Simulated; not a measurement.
TaNO, one structure, two calculations

Cell: a structure deposited in the COD whose atoms were relaxed with PBE, the cell held.

Space group P2_1/c (No. 14); a = 4.9900, b = 5.0500, c = 5.2000 Å, β = 99.80°.

| site | Wyckoff | site symmetry | x | y | z |
| --- | --- | --- | --- | --- | --- |
| Ta | 4e | 1 | 0.2938 | 0.0456 | 0.2159 |
| N | 4e | 1 | 0.4428 | 0.7559 | 0.4798 |
| O | 4e | 1 | 0.0621 | 0.3258 | 0.3467 |

One atom of each set is listed.

First run. All values are calculated (DFT, PBE, plane waves and PAW, scalar-relativistic, 420 eV cutoff, Γ-centred 6×6×6 k-points, Fermi–Dirac smearing 0.02 eV), not measured.

| site | V_zz (10²¹ V/m²) | η |
| --- | --- | --- |
| Ta | -13.25 | 0.80 |
| N | 1.12 | 0.48 |
| O | -2.94 | 0.87 |

Second run. The same atoms and settings, except that spin–orbit coupling is included (fully relativistic PAW files).

Question: Given the first result, estimate the second.

Answer: 

```tsv
site	V_zz	η	change of V_zz
Ta	-13.33	0.80	-0.08
N	1.11	0.49	-0.01
O	-2.98	0.87	-0.04
```

The largest change of V_zz is on Ta, from -13.25 to -13.33. In per cent, |V_zz| changes by +1 on Ta, -1 on N, +1 on O (all sites that start above 0.5).

With these PAW files V_zz is typically within 2 to 3 % of all-electron values, but misses above 10 % occur on Ta.

Time and hardware: of two timed runs behind this (inputs of 12 atoms), the shorter needed 47 s of wall time and the longer 2 min, on 4 threads of Arm Neoverse V1. Launch command: `dft run input.yaml --threads 4 --pin off --max-ram 8192MiB --backend cpu --events-out ev --progress --plain --runs-dir out`. The hosts were shared, and the program was a development build.
